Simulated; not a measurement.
Input of a run:

input.yaml

```yaml
crystal:
  lattice:
    - [3.115202, 0.0, 0.0]
    - [0.0, 3.115202, 0.0]
    - [0.0, 0.0, 3.115202]
  atoms:
    - { symbol: Rh, position: [0.0, 0.0, 0.0] }
    - { symbol: Ti, position: [0.5, 0.5, 0.5] }
hamiltonian:
  xc: pbesol
  pseudopotentials: { kind: paw }
  dispersion: d4
kpoints:
  mp_grid: { grid: [9, 9, 9] }
scf:
  occupations: { method: fermi_dirac, width: 0.05 }
output:
  forces: true
  stress: true
  eigenvalues: true
relax:
  f_tol: 0.01
  max_steps: 40
  cell: { stress_tol: 0.05 }
```

Potentials or basis: built-in PAW.

The run is started by

```bash
$ dft run input.yaml --threads 2 --pin off --max-ram 5632MiB --backend cpu --events-out ev --progress --plain --runs-dir out
```

(1) Estimate the space group after relaxing (to 0.05 Å).

(2) Predict the relaxed cell.

(3) What does it give for the relaxed volume?

(4) What does it give for the band gap on the k mesh?

## Answers

(1) Pm-3m (No. 221).

(2) a = 3.057 Å, b = 3.057 Å, c = 3.057 Å, α = 90.00°, β = 90.00°, γ = 90.00°.

(3) 14.29 Å³/atom.

(4) none (metal or under the smearing width).

Caveat: pairwise dispersion overbinds metals, which lowers pressure and volume; the PAW data sets come from PBE, with cores solved anew for the run's functional, which leaves a small shift of forces and pressure.

Time and hardware: the PBEsol+D4 cell relaxation behind this (2 atoms in its input) took 6.4 s (wall time) on 2 threads of Arm Neoverse V1, with a peak memory of 0.32 GiB. The host was shared with other jobs. The program was a development build.
